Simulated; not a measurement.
## TaN (P-62m), a film clamped to a substrate

All numbers below come from DFT PBEsol, scalar-relativistic, plane waves, PAW. Settings: plane waves to 420 eV, k-mesh 12×12×16 (Γ-centred), Gaussian smearing 0.15 eV. Spin–orbit coupling is left out, which can shift energies with elements as heavy as these. No spin polarisation. Energies are free energies at this smearing, counted from the undisturbed cell; pressure is positive in compression.

The undisturbed cell (relaxed at this level):

```
CELL_PARAMETERS angstrom
5.17892 0.00000 0.00000
-2.58946 4.48508 0.00000
0.00000 0.00000 2.89600
ATOMIC_POSITIONS crystal
Ta 0.33333 0.66667 0.50000
Ta 0.66667 0.33333 0.50000
Ta 0.00000 0.00000 0.00000
N 0.39337 0.00000 0.00000
N 0.60663 0.60663 0.00000
N 0.00000 0.39337 0.00000
```

The cell (6 atoms, V0 = 67.27 Å³) is strained by p along both x and y and by q along z, fractional coordinates fixed. τp = (1/V0) ∂E/∂p = (σxx + σyy)(1 + p)(1 + q) and τq = (1/V0) ∂E/∂q = σzz(1 + p)², with tension positive.

```csv
p,q,ΔE (meV/atom),τp (GPa),τq (GPa)
0.000,0.000,0.00,-0.03,0.02
-0.030,0.000,55.78,-55.21,-11.35
0.030,0.000,47.49,43.48,9.15
0.000,-0.030,23.94,-10.84,-23.62
0.000,0.030,20.82,9.58,19.08
```

Question: Get the second derivatives of the energy density.

Answer: Central differences give A = ∂τp/∂p = 1645 GPa (C11 + C22 + 2 C12), C = ∂τq/∂q = 712 GPa (C33) and the cross term B = ∂τq/∂p = 342 GPa (C13 + C23); ∂τp/∂q = 340 GPa must equal B, and any difference shows higher-order terms. Steps this large leave an error of some per cent of A or C in all of these, which can swamp a small B. The ions are clamped.

Question: A film of this crystal grows with z along the normal on a substrate that imposes p. How does its thickness respond, and what does the misfit cost?

Answer: Count p and q from the stress-free cell. A free surface needs τq = 0, so q = −(B/C) p = -0.48 p. The energy density left is (A − B²/C) p²/2 = M p², with the biaxial modulus M = 740 GPa; a misfit of 1 % costs 5.18 meV/atom, against 5.75 meV/atom if the thickness were held.

At p = 0.030 the energies along q are 51.0 (q = -0.030), 47.5 (q = 0.000), 86.3 (q = 0.030) meV/atom.

Question: Does the linear rule hold at this misfit?

Answer: A parabola through the lowest point and its neighbours has its minimum at q = -0.013, 43.8 meV/atom. With the stress left in the starting cell, τp0 and τq0, linear elasticity gives q = −(τq0 + Bp)/C = -0.014 and E = V0(τp0 p + τq0 q + Ap²/2 + Bpq + Cq²/2)/N = 46.5 meV/atom. The two agree within a tenth in energy.

Forces appear on the atoms along this scan, and letting them relax would lower the energy and soften the response. In a metal these slopes depend on the k mesh and the smearing.

TaN resists both strains strongly, as expected of a nitride in which directional Ta 5d–N 2p bonds reinforce a metallic d-electron framework. Stretching the film in its plane thins it, but this recovers only a small part of the misfit energy: 5.18 against 5.75 meV/atom at 1 %. The coupling B is modest beside A and C, probably because bonds that resist bending as well as stretching leave little to gain from a change of thickness.

That A far exceeds C does not make the plane the stiffer direction, since A counts two strained axes at once. An isotropic solid would have A = 2C + B, slightly more than the value found, so the response is close to isotropic.

Along both strain paths compression costs more than equal extension, because short-range repulsion steepens while stretched bonds weaken. This also explains why the linear estimate for the stretched film, 46.5 meV/atom, lies above the scanned minimum of 43.8. Under compressive misfit, which the thickness scan does not cover, it would probably err on the low side.

Run times: 11 of the runs behind this (PBEsol single point; inputs of 6 atoms) needed 14 to 75 s of wall time each (median 18 s), on 1 to 2 threads of Arm Neoverse N1 or Intel Xeon Platinum 8259CL (Skylake/Cascade Lake). Launch command of the longest: `dft run input.yaml --threads 1 --pin off --max-ram 2560MiB --backend cpu --events-out ev --progress --plain --runs-dir out`. The hosts were shared with other jobs. The program was a development build.
